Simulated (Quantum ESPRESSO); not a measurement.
Wanted: the native input for a Quantum ESPRESSO 7.5 run.

| Property | Result |
| --- | --- |
| Task | band structure |
| Functional | PBEsol |
| Potentials or basis | GBRV 1.5 PBEsol |
| Cutoff | 612 eV |
| Density cutoff | 4898 eV |
| k mesh | 7 × 7 × 4 |
| Occupations | fermi-dirac, width 0.05 eV |
| Spin | no spin polarisation |
| Mixing beta | 0.5 |
| Most SCF iterations | 120 |
| SCF threshold | 8e-10 Ry |

CdTe:

```
Te Cd
1.0
     4.63327    0.00000    0.00000
    -2.31663    4.01253    0.00000
     0.00000    0.00000    7.60243
Te Cd
2 2
Direct
  0.66667 0.33333 0.87464
  0.33333 0.66667 0.37464
  0.66667 0.33333 0.50036
  0.33333 0.66667 0.00036
```

Measurements of this composition are mostly on another form, of space group No. 216.

These files were run (other wordings do the same):

pw.in

```
&CONTROL
  calculation = 'scf'
  prefix = 'pwscf'
  outdir = './tmp'
  pseudo_dir = './pseudo'
  tprnfor = .true.
  tstress = .true.
  disk_io = 'low'
/
&SYSTEM
  ibrav = 0
  celldm(1) = 8
  nat = 4
  ntyp = 2
  ecutwfc = 45
  ecutrho = 360
  nbnd = 26
  occupations = 'smearing'
  smearing = 'fd'
  degauss = 0.00367493
/
&ELECTRONS
  conv_thr = 8d-10
  electron_maxstep = 120
  mixing_beta = 0.5
/
ATOMIC_SPECIES
Te   127.6000 te_pbesol_v1.uspp.F.UPF
Cd   112.4140 cd_pbesol_v1.uspp.F.UPF
CELL_PARAMETERS alat
  1.0944507479578   0.0000000000000   0.0000000000000
 -0.5472253739789   0.9478221509088   0.0000000000000
  0.0000000000000   0.0000000000000   1.7958143376552
ATOMIC_POSITIONS crystal
Te     0.6666666667    0.3333333333    0.8746354400
Te     0.3333333333    0.6666666667    0.3746354400
Cd     0.6666666667    0.3333333333    0.5003645600
Cd     0.3333333333    0.6666666667    0.0003645600
K_POINTS automatic
7 7 4 0 0 0
```

bands.in

```
&CONTROL
  calculation = 'bands'
  prefix = 'pwscf'
  outdir = './tmp'
  pseudo_dir = './pseudo'
  disk_io = 'low'
  verbosity = 'high'
/
&SYSTEM
  ibrav = 0
  celldm(1) = 8
  nat = 4
  ntyp = 2
  ecutwfc = 45
  ecutrho = 360
  nbnd = 26
  occupations = 'smearing'
  smearing = 'fd'
  degauss = 0.00367493
/
&ELECTRONS
  conv_thr = 1d-08
  electron_maxstep = 120
  mixing_beta = 0.5
  diago_full_acc = .true.
  startingwfc = 'random'
/
ATOMIC_SPECIES
Te   127.6000 te_pbesol_v1.uspp.F.UPF
Cd   112.4140 cd_pbesol_v1.uspp.F.UPF
CELL_PARAMETERS alat
  1.0944507479578   0.0000000000000   0.0000000000000
 -0.5472253739789   0.9478221509088   0.0000000000000
  0.0000000000000   0.0000000000000   1.7958143376552
ATOMIC_POSITIONS crystal
Te     0.6666666667    0.3333333333    0.8746354400
Te     0.3333333333    0.6666666667    0.3746354400
Cd     0.6666666667    0.3333333333    0.5003645600
Cd     0.3333333333    0.6666666667    0.0003645600
K_POINTS crystal
60
 0.0000000000  0.0000000000  0.0000000000 1
 0.0625000000  0.0000000000  0.0000000000 1
 0.1250000000  0.0000000000  0.0000000000 1
 0.1875000000  0.0000000000  0.0000000000 1
 0.2500000000  0.0000000000  0.0000000000 1
 0.3125000000  0.0000000000  0.0000000000 1
 0.3750000000  0.0000000000  0.0000000000 1
 0.4375000000  0.0000000000  0.0000000000 1
 0.5000000000  0.0000000000  0.0000000000 1
 0.4583333333  0.0833333333  0.0000000000 1
 0.4166666667  0.1666666667  0.0000000000 1
 0.3750000000  0.2500000000  0.0000000000 1
 0.3333333333  0.3333333333  0.0000000000 1
 0.2962962963  0.2962962963  0.0000000000 1
 0.2592592593  0.2592592593  0.0000000000 1
 0.2222222222  0.2222222222  0.0000000000 1
 0.1851851852  0.1851851852  0.0000000000 1
 0.1481481481  0.1481481481  0.0000000000 1
 0.1111111111  0.1111111111  0.0000000000 1
 0.0740740741  0.0740740741  0.0000000000 1
 0.0370370370  0.0370370370  0.0000000000 1
 0.0000000000  0.0000000000  0.0000000000 1
 0.0000000000  0.0000000000  0.1250000000 1
 0.0000000000  0.0000000000  0.2500000000 1
 0.0000000000  0.0000000000  0.3750000000 1
 0.0000000000  0.0000000000  0.5000000000 1
 0.0625000000  0.0000000000  0.5000000000 1
 0.1250000000  0.0000000000  0.5000000000 1
 0.1875000000  0.0000000000  0.5000000000 1
 0.2500000000  0.0000000000  0.5000000000 1
 0.3125000000  0.0000000000  0.5000000000 1
 0.3750000000  0.0000000000  0.5000000000 1
 0.4375000000  0.0000000000  0.5000000000 1
 0.5000000000  0.0000000000  0.5000000000 1
 0.4666666667  0.0666666667  0.5000000000 1
 0.4333333333  0.1333333333  0.5000000000 1
 0.4000000000  0.2000000000  0.5000000000 1
 0.3666666667  0.2666666667  0.5000000000 1
 0.3333333333  0.3333333333  0.5000000000 1
 0.3000000000  0.3000000000  0.5000000000 1
 0.2666666667  0.2666666667  0.5000000000 1
 0.2333333333  0.2333333333  0.5000000000 1
 0.2000000000  0.2000000000  0.5000000000 1
 0.1666666667  0.1666666667  0.5000000000 1
 0.1333333333  0.1333333333  0.5000000000 1
 0.1000000000  0.1000000000  0.5000000000 1
 0.0666666667  0.0666666667  0.5000000000 1
 0.0333333333  0.0333333333  0.5000000000 1
 0.0000000000  0.0000000000  0.5000000000 1
 0.5000000000  0.0000000000  0.5000000000 1
 0.5000000000  0.0000000000  0.3750000000 1
 0.5000000000  0.0000000000  0.2500000000 1
 0.5000000000  0.0000000000  0.1250000000 1
 0.5000000000  0.0000000000  0.0000000000 1
 0.3333333333  0.3333333333  0.0000000000 1
 0.3333333333  0.3333333333  0.1000000000 1
 0.3333333333  0.3333333333  0.2000000000 1
 0.3333333333  0.3333333333  0.3000000000 1
 0.3333333333  0.3333333333  0.4000000000 1
 0.3333333333  0.3333333333  0.5000000000 1
```

Potentials or basis: GBRV 1.5 PBEsol.

Command:

```console
$ OMP_NUM_THREADS=1 mpirun -n 2 pw.x -nk 2 -in pw.in > pw.out
$ OMP_NUM_THREADS=1 mpirun -n 2 pw.x -nk 2 -in bands.in > bands.out
```

Results of the run:

```
Pressure                : -1.1 GPa
Largest force           : 0.004 eV/Å
Band gap on the k mesh  : 0.58 eV, direct
Band gap along the path : 0.58 eV, direct
```

Caveat: some levels on the path didn't converge; spin-orbit coupling is left out, which moves the levels of the heavy elements.

Wall time 110 s on 2 MPI ranks on Intel(R) Xeon(R) 6975P-C (Granite Rapids), on a shared host, peak memory 0.58 GiB a rank.
